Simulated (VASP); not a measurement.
# CoO (Fm-3m) in VASP: a series of runs

Runs on CoO. Level: PBE. Tasks: relaxation of cell and atoms.

Everything below comes from runs of VASP 6.6.1. Logs are shortened: lines on timing, memory, paths and dates and some standing lists are left out, and cuts for length are marked.

### 1 The crystal as given

It takes space group Fm-3m (No. 225, cubic). The conventional cell has a = 4.263 Å, b = 4.263 Å, c = 4.263 Å, α = 90.00°, β = 90.00°, γ = 90.00°. Around Co (site symmetry m-3m) lie 6 O at 2.13 Å. O (site symmetry m-3m) has 6 Co at 2.13 Å as nearest neighbours.

### 2 Relaxation of cell and atoms, PBE

The input, INCAR:

```
PREC     = Accurate       # precision mode
ENCUT    = 520            # plane-wave cutoff, eV
EDIFF    = 1E-7           # SCF threshold, eV
ISMEAR   = 0              # smearing method
SIGMA    = 0.02           # smearing width, eV
LREAL    = F              # projectors in reciprocal space
LASPH    = T              # aspherical terms in the spheres
NELM     = 100            # most SCF steps
ALGO     = Normal         # electronic algorithm
ISIF     = 3              # what is computed and relaxed
LWAVE    = F              # write WAVECAR
LCHARG   = F              # write CHGCAR
GGA      = PE             # functional
IBRION   = 2              # ionic algorithm
NSW      = 80             # ionic steps
EDIFFG   = -0.002         # ionic threshold
```

The input, KPOINTS:

```
regular mesh
0
Gamma
  12 12 12
```

The input, POSCAR:

```
CoO
1.0
    0.0000000000      2.1315000000      2.1315000000
    2.1315000000      0.0000000000      2.1315000000
    2.1315000000      2.1315000000      0.0000000000
Co O
1 1
Direct
    0.0000000000      0.0000000000      0.0000000000
    0.5000000000      0.5000000000      0.5000000000
```

Potentials or basis: VASP PAW PBE potentials, release 64 (Co, O).

Launch:

```console
$ cat potpaw_PBE.64/Co/POTCAR potpaw_PBE.64/O/POTCAR > POTCAR
$ mpirun -np 1 vasp_std > vasp.out
```

OUTCAR:

```text
PREC = Accurate
   ENCUT = 520
   EDIFF = 1E-7
   ISMEAR = 0
   LREAL = F
   LASPH = T
   NELM = 100
   ISIF = 3
   GGA = PE
   IBRION = 2
   NSW = 80
   EDIFFG = -0.002

 ion  position               nearest neighbor table
   1  0.000  0.000  0.000-   2 2.13   2 2.13   2 2.13   2 2.13   2 2.13   2 2.13
   2  0.500  0.500  0.500-   1 2.13   1 2.13   1 2.13   1 2.13   1 2.13   1 2.13

  LATTYP: Found a face centered cubic cell.
 ALAT       =     4.2630000000

  Lattice vectors:

 A1 = (   0.0000000000,   2.1315000000,   2.1315000000)
 A2 = (   2.1315000000,   0.0000000000,   2.1315000000)
 A3 = (   2.1315000000,   2.1315000000,   0.0000000000)

Analysis of symmetry for initial positions (statically):
=====================================================================
 Subroutine PRICEL returns:
 Original cell was already a primitive cell.

 Routine SETGRP: Setting up the symmetry group for a
 face centered cubic supercell.

 Subroutine GETGRP returns: Found 48 space group operations
 (whereof 48 operations were pure point group operations)
 out of a pool of 48 trial point group operations.

The static configuration has the point symmetry O_h .

Analysis of symmetry for dynamics (positions and initial velocities):
=====================================================================
 Subroutine PRICEL returns:
 Original cell was already a primitive cell.

 Routine SETGRP: Setting up the symmetry group for a
 face centered cubic supercell.

 Subroutine GETGRP returns: Found 48 space group operations
 (whereof 48 operations were pure point group operations)
 out of a pool of 48 trial point group operations.

The dynamic configuration has the point symmetry O_h .

 Subroutine INISYM returns: Found 48 space group operations
 (whereof 48 operations are pure point group operations),
 and found     1 'primitive' translations

----------------------------------------------------------------------------------------

                                     Primitive cell

  volume of cell :      19.3681

  direct lattice vectors                    reciprocal lattice vectors
     0.000000000  2.131500000  2.131500000    -0.234576589  0.234576589  0.234576589
     2.131500000  0.000000000  2.131500000     0.234576589 -0.234576589  0.234576589
     2.131500000  2.131500000  0.000000000     0.234576589  0.234576589 -0.234576589

  length of vectors
     3.014396208  3.014396208  3.014396208     0.406298571  0.406298571  0.406298571

  position of ions in fractional coordinates (direct lattice)
     0.000000000  0.000000000  0.000000000
     0.500000000  0.500000000  0.500000000

  ion indices of the primitive-cell ions
   primitive index   ion index
                 1           1
                 2           2

----------------------------------------------------------------------------------------

 KPOINTS: regular mesh

Automatic generation of k-mesh.
 Grid dimensions read from file:
 generate k-points for:   12   12   12

 Generating k-lattice:

  Cartesian coordinates                     Fractional coordinates (reciprocal lattice)
    -0.019548049  0.019548049  0.019548049     0.083333333  0.000000000  0.000000000
     0.019548049 -0.019548049  0.019548049     0.000000000  0.083333333  0.000000000
     0.019548049  0.019548049 -0.019548049     0.000000000  0.000000000  0.083333333

  Length of vectors
     0.033858214  0.033858214  0.033858214

  Shift w.r.t. Gamma in fractional coordinates (k-lattice)
     0.000000000  0.000000000  0.000000000

 Subroutine IBZKPT returns following result:
 ===========================================

 Found     72 irreducible k-points:

 Following reciprocal coordinates:
            Coordinates               Weight
  0.000000  0.000000  0.000000      1.000000
  0.083333  0.000000  0.000000      8.000000
  0.166667  0.000000  0.000000      8.000000
  0.250000  0.000000  0.000000      8.000000
  0.333333  0.000000  0.000000      8.000000
  0.416667  0.000000  0.000000      8.000000
[... 16 lines left out ...]
  0.500000  0.166667  0.000000     24.000000
 -0.416667  0.166667  0.000000     24.000000
 [... further k-points ...]
   k-points           NKPTS =     72   k-points in BZ     NKDIM =     72   number of bands    NBANDS=     11
   number of dos      NEDOS =    301   number of ions     NIONS =      2
   total plane-waves  NPLWV =  13824
   dimension x,y,z NGX =    24 NGY =   24 NGZ =   24
   dimension x,y,z NGXF=    48 NGYF=   48 NGZF=   48
   ions per type =               1   1
   NGX,Y,Z   is equivalent  to a cutoff of  13.24, 13.24, 13.24 a.u.
   NGXF,Y,Z  is equivalent  to a cutoff of  26.47, 26.47, 26.47 a.u.
 SYSTEM =  unknown system
   PREC   = accura    normal or accurate (medium, high low for compatibility)
   ISTART =      0    job   : 0-new  1-cont  2-samecut
   ICHARG =      2    charge: 1-file 2-atom 10-const
   ISPIN  =      1    spin polarized calculation?
   LNONCOLLINEAR =      F non collinear calculations
   LSORBIT =      F    spin-orbit coupling
   LASPH  =      T    aspherical Exc in radial PAW
   ENCUT  =  520.0 eV  38.22 Ry    6.18 a.u.   5.60  5.60  5.60*2*pi/ulx,y,z
   NELM   =    100;   NELMIN=  2; NELMDL= -5     # of ELM steps
   EDIFF  = 0.1E-06   stopping-criterion for ELM
   LREAL  =      F    real-space projection
   EDIFFG = -.2E-02   stopping-criterion for IOM
   NSW    =     80    number of steps for IOM
   IBRION =      2    ionic relax: 0-MD 1-quasi-New 2-CG
   NFREE  =      1    steps in history (QN), initial steepest desc. (CG)
   ISIF   =      3    stress and relaxation
   ISYM   =      2    0-nonsym 1-usesym 2-fastsym
   POTIM  = 0.5000    time-step for ionic-motion
   TEBEG  =    0.0;   TEEND  =   0.0 temperature during run
   PSTRESS=    0.0 pullay stress
   NELECT =      15.0000    total number of electrons
   NUPDOWN=      -1.0000    fix difference up-down
   EMIN   =  10.00;   EMAX   =-10.00  energy-range for DOS
   EFERMI =   0.00;   METHOD = LEGACY
   ISMEAR =     0;   SIGMA  =   0.02  broadening in eV -4-tet -1-fermi 0-gaus
   EFERMI_NEDOS =   21; number of points for ismear=-14 and -15
   IALGO  =     38    algorithm
   IMIX   =      4    mixing-type and parameters
     AMIX     =   0.40;   BMIX     =  1.00
     AMIX_MAG =   1.60;   BMIX_MAG =  1.00
  volume/ion in A,a.u.               =       9.68        65.35
  Fermi-wavevector in a.u.,A,eV,Ry     =   1.503407  2.841027 30.752334  2.260233
  Thomas-Fermi vector in A             =   2.614521
   LORBIT       =      0    0 simple, 1 ext, 2 COOP (PROOUT), +10 PAW based schemes
   GGA     = PE    functional components
   LHFCALC =     F    Hartree Fock is set to
   AEXX    =    0.0000 exact exchange contribution
   IVDW    =     0    specifies the selected vdW correction
   LEPSILON=     F    determine dielectric tensor
   LRPA    =     F    only Hartree local field effects (RPA)
 conjugate gradient relaxation of ions
 non-spin polarized calculation
 Gauss-broadening in eV      SIGMA  =   0.02
  energy-cutoff  :      520.00
  volume of cell :       19.37
 maximum number of plane-waves:       544
   NGX = 11   NGY = 11   NGZ = 11

--------------------------------------- Ionic step        1  -------------------------------------------

 number of electron      15.0000008 magnetization

 Free energy of the ion-electron system (eV)
  ---------------------------------------------------
  ext. energy  EPLUGINS =         0.00000000
  ---------------------------------------------------
  free energy    TOTEN  =       -12.57094397 eV

  energy without entropy =      -12.57026844  energy(sigma->0) =      -12.57060621

------------------------ aborting loop because EDIFF is reached ----------------------------------------

  FORCE on cell =-STRESS in cart. coord.  units (eV):
  Direction    XX          YY          ZZ          XY          YZ          ZX
  --------------------------------------------------------------------------------------
  -------------------------------------------------------------------------------------
  Total       -2.4117390     -2.4117390     -2.4117390     -0.0000000     -0.0000000      0.0000000
  in kB     -199.5055002   -199.5055002   -199.5055002     -0.0000000     -0.0000000      0.0000000
  external PRESSURE =    -199.5055002 kB  Pullay stress =       0.0000000 kB
[... 21 lines left out ...]
  energy  without entropy=      -12.5702684392  energy(sigma->0) =      -12.57060621

--------------------------------------- Ionic step        2  -------------------------------------------

 number of electron      14.9999997 magnetization

 E-fermi :  10.4748     XC(G=0): -13.4732

 val. band max:       10.4655932311   @ k =   0.3333   0.1667   0.0000
 cond. band min:      10.4837175343   @ k =   0.5000   0.5000   0.0000
 fundamental gap:      0.0181243033
 Fermi energy:        10.4747797073

 k-point     1 :       0.0000    0.0000    0.0000
  band No.  band energies     occupation
      1     -11.5770      2.00000
      2       6.3742      2.00000
      3       6.3742      2.00000
      4       6.3742      2.00000
      5       8.5470      2.00000
      6       8.5470      2.00000
      7       8.5470      2.00000
      8       9.0713      2.00000
      9       9.0714      2.00000
     10      12.8145      0.00000
     11      28.0204      0.00000
[... 463 lines left out ...]
  energy  without entropy=      -12.7187272190  energy(sigma->0) =      -12.71896435

--------------------------------------- Ionic step        6  -------------------------------------------

 number of electron      15.0000002 magnetization

 Free energy of the ion-electron system (eV)
  ---------------------------------------------------
  ext. energy  EPLUGINS =         0.00000000
  ---------------------------------------------------
  free energy    TOTEN  =       -12.71922094 eV

  energy without entropy =      -12.71874831  energy(sigma->0) =      -12.71898463

 E-fermi :   9.4466     XC(G=0): -13.0932

 val. band max:        9.4230948638   @ k =  -0.2500   0.1667   0.0000
 cond. band min:       9.4483876674   @ k =  -0.3333   0.4167   0.0833
 fundamental gap:      0.0252928036
 Fermi energy:         9.4466452290

 k-point     1 :       0.0000    0.0000    0.0000
  band No.  band energies     occupation
      1     -11.9546      2.00000
      2       5.6372      2.00000
      3       5.6372      2.00000
      4       5.6372      2.00000
      5       7.7387      2.00000
      6       7.7387      2.00000
      7       7.7387      2.00000
      8       8.2028      2.00000
      9       8.2028      2.00000
     10      11.3895      0.00000
     11      26.8355      0.00000
[... 351 lines left out ...]
  FREE ENERGIE OF THE ION-ELECTRON SYSTEM (eV)
  ---------------------------------------------------
  free  energy   TOTEN  =       -12.7192209441 eV

  energy  without entropy=      -12.7187483096  energy(sigma->0) =      -12.71898463

 reached required accuracy - stopping structural energy minimisation
```

Run time: 44 s. Hardware: 1 thread of Intel Xeon Platinum 8488C (Sapphire Rapids), shared host; peak memory 0.16 GiB.

What came out:

- Free energy: -12.7192 eV
- Relaxed volume: 8.61 Å³/atom
- Relaxed cell: a = 2.899 Å, b = 2.899 Å, c = 2.899 Å, α = 60.00°, β = 60.00°, γ = 60.00°
- Space group after relaxing (to 0.05 Å): Fm-3m (No. 225)
- Energy gained by relaxing: 74.1 meV/atom
- Ionic steps: 6
- Pressure after relaxing: 0.0 GPa
- Band gap on the k mesh: none (metal or under the smearing width)

Step by step:
| step | energy change (eV) | largest force (eV/Å) | pressure (GPa) | volume (Å³) |
| --- | --- | --- | --- | --- |
| 1 | 0.0000 | 0.0000 | -19.95 | 19.37 |
| 2 | -0.0979 | 0.0000 | 16.34 | 16.18 |
| 3 | -0.1483 | 0.0000 | -0.14 | 17.24 |
| 4 | -0.1482 | 0.0000 | 0.41 | 17.20 |
| 5 | -0.1483 | 0.0000 | -0.28 | 17.25 |
| 6 | -0.1483 | 0.0000 | 0.01 | 17.23 |

Final structure:
```
Co O
1.0
     0.00000    2.04994    2.04994
     2.04994    0.00000    2.04994
     2.04994    2.04994    0.00000
Co O
1 1
Direct
  0.00000 0.00000 0.00000
  0.50000 0.50000 0.50000
```

Levels at points of the mesh, in eV from the Fermi level:
| k point | band 4 | band 5 | band 6 | band 7 | band 8 | band 9 | band 10 | band 11 |
| --- | --- | --- | --- | --- | --- | --- | --- | --- |
| (0.00, 0.00, 0.00) | -3.81 | -1.71 | -1.71 | -1.71 | -1.24 | -1.24 | 1.94 | 17.39 |
| (0.50, 0.00, 0.00) | -6.17 | -0.62 | -0.62 | -0.27 | 1.82 | 1.82 | 5.59 | 10.73 |
| (0.50, 0.50, 0.00) | -5.10 | -3.00 | -0.73 | -0.27 | -0.27 | -0.05 | 7.32 | 10.64 |

Caveat: the volume moved by -11 % from the deposited cell, more than functionals usually miss; an odd number of electrons without spin polarisation forces a metal; a magnetic or distorted state may lie lower; the run has no spin polarisation; semilocal functionals often make such compounds metallic where correlation or magnetic order opens a gap, which also shifts bond lengths. Spin polarisation is off, so any magnetic state and its effect on volume and gap are missing.

### 3 Relaxation of cell and atoms, PBE

This run uses another cell than the first one, of 8.61 Å³/atom, 0.890 times its volume.

INCAR is that of step 2.

KPOINTS is that of step 2.

The input, POSCAR:

```
CoO                                     
1.0
    0.0000000000      2.0499417604      2.0499417604
    2.0499417604     -0.0000000000      2.0499417604
    2.0499417604      2.0499417604      0.0000000000
  Co              O             
     1     1
Direct
     0.0000000000000000    0.0000000000000000    0.0000000000000000
     0.5000000000000000    0.5000000000000000    0.5000000000000000
```

Potentials or basis: VASP PAW PBE potentials, release 64 (Co, O).

Launch:

```console
$ cat potpaw_PBE.64/Co/POTCAR potpaw_PBE.64/O/POTCAR > POTCAR
$ mpirun -np 1 vasp_std > vasp.out
```

OUTCAR:

```text
PREC = Accurate
   ENCUT = 520
   EDIFF = 1E-7
   ISMEAR = 0
   LREAL = F
   LASPH = T
   NELM = 100
   ISIF = 3
   GGA = PE
   IBRION = 2
   NSW = 80
   EDIFFG = -0.002

 ion  position               nearest neighbor table
   1  0.000  0.000  0.000-   2 2.05   2 2.05   2 2.05   2 2.05   2 2.05   2 2.05
   2  0.500  0.500  0.500-   1 2.05   1 2.05   1 2.05   1 2.05   1 2.05   1 2.05

  LATTYP: Found a face centered cubic cell.
 ALAT       =     4.0998835208

  Lattice vectors:

 A1 = (   0.0000000000,   2.0499417604,   2.0499417604)
 A2 = (   2.0499417604,   0.0000000000,   2.0499417604)
 A3 = (   2.0499417604,   2.0499417604,   0.0000000000)

Analysis of symmetry for initial positions (statically):
=====================================================================
 Subroutine PRICEL returns:
 Original cell was already a primitive cell.

 Routine SETGRP: Setting up the symmetry group for a
 face centered cubic supercell.

 Subroutine GETGRP returns: Found 48 space group operations
 (whereof 48 operations were pure point group operations)
 out of a pool of 48 trial point group operations.

The static configuration has the point symmetry O_h .

[... 215 lines left out ...]
 Fermi energy:         9.4399693457

 k-point     1 :       0.0000    0.0000    0.0000
  band No.  band energies     occupation
      1     -11.9559      2.00000
      2       5.6330      2.00000
      3       5.6330      2.00000
      4       5.6330      2.00000
      5       7.7335      2.00000
      6       7.7335      2.00000
      7       7.7335      2.00000
      8       8.1971      2.00000
      9       8.1972      2.00000
     10      11.3809      0.00000
     11      26.8276      0.00000
[... 309 lines left out ...]
 k-point    24 :      -0.4167    0.1667    0.0000
  band No.  band energies     occupation
      1     -10.4356      2.00000
      2       0.9158      2.00000
      3       3.0343      2.00000
      4       3.3465      2.00000
      5       8.6466      2.00000
      6       8.7982      2.00000
      7       9.0704      2.00000
      8      10.3454      0.00000
      9      11.0554      0.00000
     10      16.6111      0.00000
     11      19.8830      0.00000

 [... further k-points ...]
[... 5 lines left out ...]
  --------------------------------------------------------------------------------------
  -------------------------------------------------------------------------------------
  Total        0.0026419      0.0026419      0.0026419     -0.0000000     -0.0000000     -0.0000000
  in kB        0.2455694      0.2455694      0.2455694     -0.0000000     -0.0000000     -0.0000000
  external PRESSURE =       0.2455694 kB  Pullay stress =       0.0000000 kB

 VOLUME and BASIS-vectors are now :
 -----------------------------------------------------------------------------
  energy-cutoff  :      520.00
  volume of cell :       17.24
      direct lattice vectors                 reciprocal lattice vectors
     0.000000000  2.050246795  2.050246795    -0.243873080  0.243873080  0.243873080
     2.050246795  0.000000000  2.050246795     0.243873080 -0.243873080  0.243873080
     2.050246795  2.050246795 -0.000000000     0.243873080  0.243873080 -0.243873080

 POSITION                                       TOTAL-FORCE (eV/Angst)
 -----------------------------------------------------------------------------------
      2.05025      4.10049      2.05025         0.000000     -0.000000      0.000000
      2.05025      2.05025      2.05025         0.000000      0.000000     -0.000000
 -----------------------------------------------------------------------------------
    total drift:                               -0.000000     -0.000000      0.000000

  FREE ENERGIE OF THE ION-ELECTRON SYSTEM (eV)
  ---------------------------------------------------
  free  energy   TOTEN  =       -12.7161228046 eV

  energy  without entropy=      -12.7156496937  energy(sigma->0) =      -12.71588625

 reached required accuracy - stopping structural energy minimisation
```

CONTCAR:

```text
CoO
   1.00000000000000
     0.0000000000000000    2.0502467954466717    2.0502467954466717
     2.0502467954466717    0.0000000000000000    2.0502467954466717
     2.0502467954466717    2.0502467954466717   -0.0000000000000000
  Co              O
     1     1
Direct
     1.0000000000000000    0.0000000000000000    1.0000000000000000
     0.5000000000000000    0.5000000000000000    0.5000000000000000

  0.00000000E+00  0.00000000E+00  0.00000000E+00
  0.00000000E+00  0.00000000E+00  0.00000000E+00
```

Run time: 20 s. Hardware: 1 thread of Intel Xeon Platinum 8488C (Sapphire Rapids), shared host; peak memory 0.15 GiB.

Results:

| Quantity | Value |
| --- | --- |
| Free energy | -12.7161 eV |
| Relaxed volume | 8.62 Å³/atom |
| Relaxed cell | a = 2.899 Å, b = 2.899 Å, c = 2.899 Å, α = 60.00°, β = 60.00°, γ = 60.00° |
| Space group after relaxing (to 0.05 Å) | Fm-3m (No. 225) |
| Energy gained by relaxing | 0.0 meV/atom |
| Ionic steps | 2 |
| Pressure after relaxing | 0.0 GPa |
| Band gap on the k mesh | none (metal or under the smearing width) |

Final structure:
```
Co O
1.0
     0.00000    2.05025    2.05025
     2.05025    0.00000    2.05025
     2.05025    2.05025    0.00000
Co O
1 1
Direct
  0.00000 0.00000 0.00000
  0.50000 0.50000 0.50000
```

Levels at points of the mesh, in eV from the Fermi level:
```
           k point  band 5  band 6  band 7  band 8  band 9  band 10  band 11
(0.00, 0.00, 0.00)   -1.71   -1.71   -1.71   -1.24   -1.24     1.94    17.39
(0.50, 0.00, 0.00)   -0.62   -0.62   -0.27    1.82    1.82     5.59    10.72
(0.50, 0.50, 0.00)   -3.00   -0.73   -0.27   -0.27   -0.06     7.31    10.64
```

Caveat: an odd number of electrons without spin polarisation forces a metal; a magnetic or distorted state may lie lower; the run has no spin polarisation; semilocal functionals often make such compounds metallic where correlation or magnetic order opens a gap, which also shifts bond lengths.
